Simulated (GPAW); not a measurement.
SrFeO3:

```
Sr Fe O
1.0
     3.82881    0.00000    0.00000
     0.00000    3.82881    0.00000
     0.00000    0.00000    3.82881
Sr Fe O
1 1 3
Direct
  0.00000 0.00000 0.00000
  0.50000 0.50000 0.50000
  0.50000 0.50000 0.00000
  0.50000 0.00000 0.50000
  0.00000 0.50000 0.50000
```

The cell is a database's computed one.

| Property | Result |
| --- | --- |
| Program | GPAW 26.7.0 |
| Task | relaxation of cell and atoms |
| Functional | PBEsol |
| Dispersion | D3(BJ)+ATM |
| Potentials or basis | PAW data sets generated in the run's folder for this functional |
| Cutoff | 800 eV |
| Basis | pw |
| k mesh | 5 × 5 × 5 |
| Occupations | fermi-dirac, width 0.05 eV |
| Spin | collinear spin, ferromagnetic start |
| Starting moments | [0.0, 3.0, 0.0, 0.0, 0.0] μB |

At the start: pressure -7.2 GPa; volume 11.23 Å³/atom.

**Question.** Where does the relaxation end?

**Answer.** Over 4 steps the energy falls by 10.2 meV/atom and the volume is 10.77 Å³/atom (-4.1 %); space group Pm-3m (No. 221, to 0.05 Å); moment 3.09 μB per cell.

Step by step:
| step | energy change (eV) | largest force (eV/Å) | pressure (GPa) | volume (Å³) |
| --- | --- | --- | --- | --- |
| 1 | 0.0000 | 0.0000 | -7.23 | 56.13 |
| 2 | -0.0100 | 0.0000 | -6.56 | 55.89 |
| 3 | -0.0505 | 0.0000 | 0.60 | 53.66 |
| 4 | -0.0509 | 0.0000 | -0.04 | 53.84 |

Final structure:
```
Sr Fe O
1.0
     3.77595    0.00000    0.00000
     0.00000    3.77595    0.00000
     0.00000    0.00000    3.77595
Sr Fe O
1 1 3
Direct
  0.00000 0.00000 0.00000
  0.50000 0.50000 0.50000
  0.50000 0.50000 0.00000
  0.50000 0.00000 0.50000
  0.00000 0.50000 0.50000
```

Caveat: each step starts from the last one's moments, so a moment once lost doesn't come back; the real-space grid changes only in steps as the cell moves; a cell with one magnetic atom can't hold antiferromagnetic order, which such compounds often take; pairwise dispersion overbinds metals, which lowers pressure and volume.

Run time: the GPAW run behind this (5 atoms in its input) took 2.1 min on one thread of Arm Neoverse V2. The host was shared, so the time is rough.
